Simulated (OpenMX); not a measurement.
Here is an OpenMX 3.8.5 calculation.

The input NbTe2.dat:

```
System.CurrrentDirectory             ./
System.Name                          NbTe2
DATA.PATH                            ./DFT_DATA13
level.of.stdout                      1
level.of.fileout                     1
Species.Number                       2
<Definition.of.Atomic.Species
  Te  Te7.0-s3p2d2f1         Te_PBE13
  Nb  Nb7.0-s3p2d2           Nb_PBE13
Definition.of.Atomic.Species>

Atoms.Number                         3
Atoms.SpeciesAndCoordinates.Unit     FRAC
<Atoms.SpeciesAndCoordinates
    1  Te    0.3333333333    0.6666666667    0.2543677700   8.000  8.000
    2  Te    0.6666666667    0.3333333333    0.7456322300   8.000  8.000
    3  Nb    0.0000000000    0.0000000000    0.0000000000   6.500  6.500
Atoms.SpeciesAndCoordinates>

Atoms.UnitVectors.Unit               Ang
<Atoms.UnitVectors
     3.7204640793    0.0000000000    0.0000000000
    -1.8602320396    3.2220164065    0.0000000000
     0.0000000000    0.0000000000    7.1482664684
Atoms.UnitVectors>

scf.XcType                           GGA-PBE
scf.SpinPolarization                 off
scf.ElectronicTemperature            580.226
scf.energycutoff                     500.0
scf.maxIter                          100
scf.EigenvalueSolver                 band
scf.Kgrid                            9 9 5
scf.Mixing.Type                      rmm-diisk
scf.Init.Mixing.Weight               0.05
scf.Min.Mixing.Weight                0.001
scf.Max.Mixing.Weight                0.3
scf.Mixing.History                   25
scf.Mixing.StartPulay                8
scf.criterion                        1.0e-8
scf.stress.tensor                    on
MD.Type                              nomd
```

Potentials or basis: OpenMX 2013 PBE set, Te7.0-s3p2d2f1, Nb7.0-s3p2d2, grid cutoff 500 Ry.

Launch:

```sh
$ openmx NbTe2.dat -nt 1 > NbTe2.std
```

(1) Estimate the Mulliken charges.

(2) Estimate the largest force.

## Answers

(1) Te -0.34; Nb +0.68 e.

(2) 0.406 eV/Å.

Caveat: the basis of atomic orbitals isn't converged, which shifts pressures, moduli and gaps.

The PBE single point behind this (3 atoms in its input) took 2.9 min of wall time on one thread of Intel Xeon 6975P-C (Granite Rapids). The host was shared with other jobs.
